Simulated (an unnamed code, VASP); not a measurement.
# CaF3 in VASP and in the unnamed code

The input INCAR:

```
PREC = Accurate ; ENCUT = 520
EDIFF = 1E-6 ; ISMEAR = -1
SIGMA = 0.05 ; LREAL = False
LASPH = True ; NELM = 100
ALGO = Normal ; ISIF = 2
LWAVE = False ; LCHARG = True
GGA = PS ; LELF = True
LVHAR = True ; NBANDS = 24
```

Contents of KPOINTS:

```
regular mesh
0
Gamma
  10 10 10
```

The input POSCAR:

```
CaF3
1.0
   -1.8866589179      1.8866589179      3.2010536033
    1.8866589179     -1.8866589179      3.2010536033
    1.8866589179      1.8866589179     -3.2010536033
Ca F
1 3
Direct
    0.0000000000      0.0000000000      0.0000000000
    0.5000000000      0.5000000000      0.0000000000
    0.2500000000      0.7500000000      0.5000000000
    0.7500000000      0.2500000000      0.5000000000
```

input.yaml

```yaml
crystal:
  lattice:
    - [-1.8866589179, 1.8866589179, 3.2010536033]
    - [1.8866589179, -1.8866589179, 3.2010536033]
    - [1.8866589179, 1.8866589179, -3.2010536033]
  atoms:
    - { symbol: Ca, position: [0.0, 0.0, 0.0] }
    - { symbol: F, position: [0.5, 0.5, 0.0] }
    - { symbol: F, position: [0.25, 0.75, 0.5] }
    - { symbol: F, position: [0.75, 0.25, 0.5] }
kpoints:
  mp_grid: { grid: [10, 10, 10] }
scf:
  occupations: { method: fermi_dirac, width: 0.05 }
hamiltonian:
  xc: pbesol
  pseudopotentials: { kind: all_electron, lapw: { basis_error: 0.001 } }
output:
  forces: true
  stress: true
  eigenvalues: true
```

Change from the starting cell: volume scaled by 0.98.

Alike in both runs: task single point; functional PBEsol; k mesh 10 × 10 × 10; occupations fermi-dirac, width 0.05 eV; no spin polarisation.

|  | VASP | unnamed code |
| --- | --- | --- |
| version | VASP 6.6.1 | unnamed code |
| potentials or method | VASP PAW PBE potentials, release 64 (Ca_sv, F) | all-electron LAPW, scalar-relativistic |
| plane-wave cutoff (eV) | 520 | see its input |

VASP gave:

* gap on the k mesh at the Fermi level (eV): none
* pressure (GPa): -2.2
* largest component of the traceless stress (GPa): 0.69

Problem. Which values does the unnamed code return?

Solution. gap on the k mesh at the Fermi level (eV): none; pressure (GPa): -2.1; largest component of the traceless stress (GPa): 0.72.

A gap of «none» marks a metal or a gap that the smearing closes. The unnamed code ran all-electron here, so the differences hold the error of VASP's frozen core and of both bases.

Caveats: an odd number of electrons without spin polarisation forces a metal; a magnetic or distorted state may lie lower; the PAW data sets were made with another functional, which shifts forces and pressure a little (VASP).

Time and hardware:

- unnamed code: 23 s of wall time on 2 threads of an Arm Neoverse V1, started by `dft run input.yaml --threads 2 --pin off --max-ram 8192MiB --backend cpu --events-out ev --progress --plain --runs-dir out`.

Each run was timed once on a shared host, so it is rough. A time includes anything else that the run computed. The unnamed code was a development build.
